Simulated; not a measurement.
# Th3Sb4: gradients before and after relaxing the atoms

Start: an entry of the Crystallography Open Database (COD) (the entry's cell lengths or inner coordinates differ somewhat from later room-temperature determinations), taken as it stands.

Space group I-43d (No. 220); a = 9.3720 Å.

```csv
site,Wyckoff,site symmetry,x,y,z
Th,12a,-4..,0.3750,0.0000,0.2500
Sb,16c,.3.,0.0833,0.0833,0.0833
```

One atom of each set is listed; the run and its k-mesh use a cell of 14 atoms with edges of 8.12, 8.12, 8.12 Å.

The numbers come from a DFT calculation (PBE, plane waves and PAW, scalar-relativistic, 420 eV cutoff, Γ-centred 5×5×5 k-points, Fermi–Dirac smearing 0.05 eV).

The largest force at the start is 0.34 eV/Å. Relaxing the ions at fixed cell moves them by 0.054 Å at most (atom 12, Sb) and 0.041 Å rms.

```csv
site,moved (Å),first shell before,first shell after,V_zz before (10²¹ V/m²),η before
Th,0.000,8 Sb at 3.24 Å,8 Sb at 3.21–3.28 Å,-2.81,0.00
Sb,0.054,"6 Th at 3.24 Å, 3 Sb at 3.49 Å","6 Th at 3.21–3.28 Å, 3 Sb at 3.52 Å",-4.16,0.00
```

Q: What are V_zz and η after the relaxation?

A: 

```json
{"site": "Th", "V_zz after": "1.45", "η after": "0.00", "change of V_zz": "+4.26"}
{"site": "Sb", "V_zz after": "-3.60", "η after": "0.00", "change of V_zz": "+0.56"}
```

The largest change of V_zz is on Th, from -2.81 to 1.45. In per cent, |V_zz| changes by -14 on Sb (all sites that start above 2, bar those whose gradient vanishes or changes sign or whose main axis turns by over 40°). V_zz changes sign on Th (same axis).

With no gap above 0.1 eV, as in a metal, the gradients converge slowly in k; expect changes of a tenth or more on a denser mesh. Spin–orbit coupling is left out, which shifts gradients on Th by tens of per cent. With these PAW files V_zz is typically within 2 to 3 % of all-electron values, but misses above 10 % occur on Sb. Semilocal functionals make gaps too small and can close them, so the real compound need not be a metal.

Run times: of two timed runs behind this (inputs of 14 atoms), the shorter needed 85 s of wall time and the longer 3.3 min, on one thread of Arm Neoverse V2. Launch command: `dft run input.yaml --threads 1 --pin off --max-ram 3072MiB --backend cpu --events-out ev --progress --plain --runs-dir out`. The hosts were shared with other jobs. The program was a development build.
